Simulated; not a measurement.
Geometry optimisation: input, command and trajectory.

```yaml
crystal:
  lattice:
    - [-3.6480884204, 0.0, 4.2147474585]
    - [-3.6480884204, 0.0, -4.2147474585]
    - [0.0, -7.6437507489, 0.0]
  atoms:
    - { symbol: Ti, position: [0.5253782566, 0.4746217434, 0.5] }
    - { symbol: Ti, position: [0.0253782566, 0.9746217434, 0.5] }
    - { symbol: Ti, position: [0.5253721541, 0.9746278459, 0.5] }
    - { symbol: Ti, position: [0.0253721541, 0.4746278459, 0.5] }
    - { symbol: Ti, position: [0.5253734734, 0.9746265266, 0.0] }
    - { symbol: Ti, position: [0.0253734734, 0.4746265266, 0.0] }
    - { symbol: Ti, position: [0.5253762466, 0.4746237534, 0.0] }
    - { symbol: Ti, position: [0.0253762466, 0.9746237534, 0.0] }
    - { symbol: Si, position: [0.7753742943, 0.2246257057, 0.2500005505] }
    - { symbol: Si, position: [0.2753742943, 0.7246257057, 0.2500005505] }
    - { symbol: Si, position: [0.7753742943, 0.2246257057, 0.7499994495] }
    - { symbol: Si, position: [0.2753742943, 0.7246257057, 0.7499994495] }
    - { symbol: Sn, position: [0.2753756404, 0.2246243596, 0.7500002604] }
    - { symbol: Si, position: [0.7753756404, 0.7246243596, 0.7500002604] }
    - { symbol: Si, position: [0.2753756404, 0.2246243596, 0.2499997396] }
    - { symbol: Si, position: [0.7753756404, 0.7246243596, 0.2499997396] }
basis:
  ecutwfc: 420
kpoints:
  mp_grid: { grid: [6, 6, 6] }
hamiltonian:
  xc: pbesol
scf:
  occupations: { method: gaussian, width: 0.1 }
output:
  forces: true
  stress: true
  eigenvalues: true
relax:
  adjacent_minimum: "off"
  f_tol: 0.015
  max_steps: 60
  cell: { stress_tol: 0.15 }
```

```bash
dft run input.yaml --threads 2 --pin off --max-ram 5120MiB --backend cpu --events-out ev --progress --plain --runs-dir out
```

Level of theory: DFT PBEsol, scalar-relativistic, plane waves, PAW.

Of 6 frames 5 are shown, positions in Å and forces in eV/Å; the SCF threshold varies from step to step. Steps run on the plane waves of an earlier cell, with a Pulay correction in the pressure. The basis is chosen afresh for the last frame, the zero of the energies, and at times for earlier ones too; energy and pressure can step there, also at an unchanged geometry. Where two frames share a geometry here, they differ by under 2 meV/atom and 0.3 GPa.

```xyz
16
Lattice="-3.6481 0.0000 4.2147 -3.6481 0.0000 -4.2147 0.0000 -7.6438 0.0000" Properties=species:S:1:pos:R:3:forces:R:3 pbc="T T T" step=1 free_energy_over_end_meV_per_atom=21.45 pressure_GPa=1.04
Ti   -3.6481   -3.8219    0.2139   -0.8940    0.9199    0.0000
Ti   -3.6481   -3.8219   -4.0008    0.8940    0.9199    0.0000
Ti   -5.4721   -3.8219   -1.8935    0.0000    0.3326    0.3881
Ti   -1.8240   -3.8219   -1.8935    0.0000    0.3326   -0.3881
Ti   -5.4721    0.0000   -1.8935    0.0000   -0.3326    0.3881
Ti   -1.8240    0.0000   -1.8935    0.0000   -0.3326   -0.3881
Ti   -3.6481    0.0000    0.2139   -0.8940   -0.9199    0.0000
Ti   -3.6481    0.0000   -4.0008    0.8940   -0.9199    0.0000
Si   -3.6481   -1.9109    2.3213    0.0000    0.0000    0.0000
Si   -3.6481   -1.9109   -1.8935    0.0000    0.0000    0.0000
Si   -3.6481   -5.7328    2.3213    0.0000    0.0000    0.0000
Si   -3.6481   -5.7328   -1.8935    0.0000    0.0000    0.0000
Sn   -1.8240   -5.7328    0.2139    0.0000    0.0000    0.0000
Si   -5.4721   -5.7328    0.2139    0.0000    0.0000    0.0000
Si   -1.8240   -1.9109    0.2139    0.0000    0.0000    0.0000
Si   -5.4721   -1.9109    0.2139    0.0000    0.0000    0.0000
16
Lattice="-3.6574 0.0000 4.2273 -3.6574 0.0000 -4.2273 0.0000 -7.6776 0.0000" Properties=species:S:1:pos:R:3:forces:R:3 pbc="T T T" step=2 free_energy_over_end_meV_per_atom=3.07 pressure_GPa=-0.56
Ti   -3.7463   -3.7380    0.2145    0.2250   -0.1227    0.0000
Ti   -3.5684   -3.7380   -4.0128   -0.2250   -0.1227    0.0000
Ti   -5.4860   -3.7974   -1.8742    0.0000   -0.0368   -0.4344
Ti   -1.8287   -3.7974   -1.9240    0.0000   -0.0368    0.4344
Ti   -5.4860   -0.0414   -1.8742    0.0000    0.0368   -0.4344
Ti   -1.8287   -0.0414   -1.9240    0.0000    0.0368    0.4344
Ti   -3.7463   -0.1008    0.2145    0.2250    0.1227    0.0000
Ti   -3.5684   -0.1008   -4.0128   -0.2250    0.1227    0.0000
Si   -3.6574   -1.9194    2.3282    0.0000    0.0000    0.0000
Si   -3.6574   -1.9194   -1.8991    0.0000    0.0000    0.0000
Si   -3.6574   -5.7582    2.3282    0.0000    0.0000    0.0000
Si   -3.6574   -5.7582   -1.8991    0.0000    0.0000    0.0000
Sn   -1.8287   -5.7582    0.2145    0.0000    0.0000    0.0000
Si   -5.4860   -5.7582    0.2145    0.0000    0.0000    0.0000
Si   -1.8287   -1.9194    0.2145    0.0000    0.0000    0.0000
Si   -5.4860   -1.9194    0.2145    0.0000    0.0000    0.0000
16
Lattice="-3.6565 0.0000 4.2300 -3.6565 0.0000 -4.2300 0.0000 -7.6416 0.0000" Properties=species:S:1:pos:R:3:forces:R:3 pbc="T T T" step=3 free_energy_over_end_meV_per_atom=0.31 pressure_GPa=0.06
Ti   -3.7421   -3.7309    0.2147   -0.0265   -0.0340    0.0000
Ti   -3.5708   -3.7309   -4.0153    0.0265   -0.0340    0.0000
Ti   -5.4847   -3.7812   -1.9086    0.0000    0.0161   -0.0594
Ti   -1.8282   -3.7812   -1.8920    0.0000    0.0161    0.0594
Ti   -5.4847   -0.0396   -1.9086    0.0000   -0.0161   -0.0594
Ti   -1.8282   -0.0396   -1.8920    0.0000   -0.0161    0.0594
Ti   -3.7421   -0.0899    0.2147   -0.0265    0.0340    0.0000
Ti   -3.5708   -0.0899   -4.0153    0.0265    0.0340    0.0000
Si   -3.6565   -1.9104    2.3297    0.0000    0.0000    0.0000
Si   -3.6565   -1.9104   -1.9003    0.0000    0.0000    0.0000
Si   -3.6565   -5.7312    2.3297    0.0000    0.0000    0.0000
Si   -3.6565   -5.7312   -1.9003    0.0000    0.0000    0.0000
Sn   -1.8282   -5.7312    0.2147    0.0000    0.0000    0.0000
Si   -5.4847   -5.7312    0.2147    0.0000    0.0000    0.0000
Si   -1.8282   -1.9104    0.2147    0.0000    0.0000    0.0000
Si   -5.4847   -1.9104    0.2147    0.0000    0.0000    0.0000
16
Lattice="-3.6534 0.0000 4.2427 -3.6534 0.0000 -4.2427 0.0000 -7.6303 0.0000" Properties=species:S:1:pos:R:3:forces:R:3 pbc="T T T" step=4 free_energy_over_end_meV_per_atom=0.05 pressure_GPa=0.07
Ti   -3.7468   -3.7297    0.2153   -0.0235   -0.0095    0.0000
Ti   -3.5599   -3.7297   -4.0274    0.0235   -0.0095    0.0000
Ti   -5.4800   -3.7733   -1.9247    0.0000    0.0139    0.0044
Ti   -1.8267   -3.7733   -1.8874    0.0000    0.0139   -0.0044
Ti   -5.4800   -0.0419   -1.9247    0.0000   -0.0139    0.0044
Ti   -1.8267   -0.0419   -1.8874    0.0000   -0.0139   -0.0044
Ti   -3.7468   -0.0855    0.2153   -0.0235    0.0095    0.0000
Ti   -3.5599   -0.0855   -4.0274    0.0235    0.0095    0.0000
Si   -3.6534   -1.9076    2.3367    0.0000    0.0000    0.0000
Si   -3.6534   -1.9076   -1.9061    0.0000    0.0000    0.0000
Si   -3.6534   -5.7227    2.3367    0.0000    0.0000    0.0000
Si   -3.6534   -5.7227   -1.9061    0.0000    0.0000    0.0000
Sn   -1.8267   -5.7227    0.2153    0.0000    0.0000    0.0000
Si   -5.4800   -5.7227    0.2153    0.0000    0.0000    0.0000
Si   -1.8267   -1.9076    0.2153    0.0000    0.0000    0.0000
Si   -5.4800   -1.9076    0.2153    0.0000    0.0000    0.0000
16
Lattice="-3.6547 0.0000 4.2479 -3.6547 0.0000 -4.2479 0.0000 -7.6242 0.0000" Properties=species:S:1:pos:R:3:forces:R:3 pbc="T T T" step=6 free_energy_over_end_meV_per_atom=0.00 pressure_GPa=0.01
Ti   -3.7524   -3.7287    0.2156   -0.0032    0.0008    0.0000
Ti   -3.5569   -3.7287   -4.0323    0.0032    0.0008    0.0000
Ti   -5.4820   -3.7679   -1.9293    0.0000    0.0024    0.0020
Ti   -1.8273   -3.7679   -1.8875    0.0000    0.0024   -0.0020
Ti   -5.4820   -0.0442   -1.9293    0.0000   -0.0024    0.0020
Ti   -1.8273   -0.0442   -1.8875    0.0000   -0.0024   -0.0020
Ti   -3.7524   -0.0834    0.2156   -0.0032   -0.0008    0.0000
Ti   -3.5569   -0.0834   -4.0323    0.0032   -0.0008    0.0000
Si   -3.6547   -1.9061    2.3395    0.0000    0.0000    0.0000
Si   -3.6547   -1.9061   -1.9084    0.0000    0.0000    0.0000
Si   -3.6547   -5.7181    2.3395    0.0000    0.0000    0.0000
Si   -3.6547   -5.7181   -1.9084    0.0000    0.0000    0.0000
Sn   -1.8273   -5.7181    0.2156    0.0000    0.0000    0.0000
Si   -5.4820   -5.7181    0.2156    0.0000    0.0000    0.0000
Si   -1.8273   -1.9061    0.2156    0.0000    0.0000    0.0000
Si   -5.4820   -1.9061    0.2156    0.0000    0.0000    0.0000
```

It took 6.4 min on 2 threads of Arm Neoverse N1, with other jobs on the host, peak memory 1.1 GiB.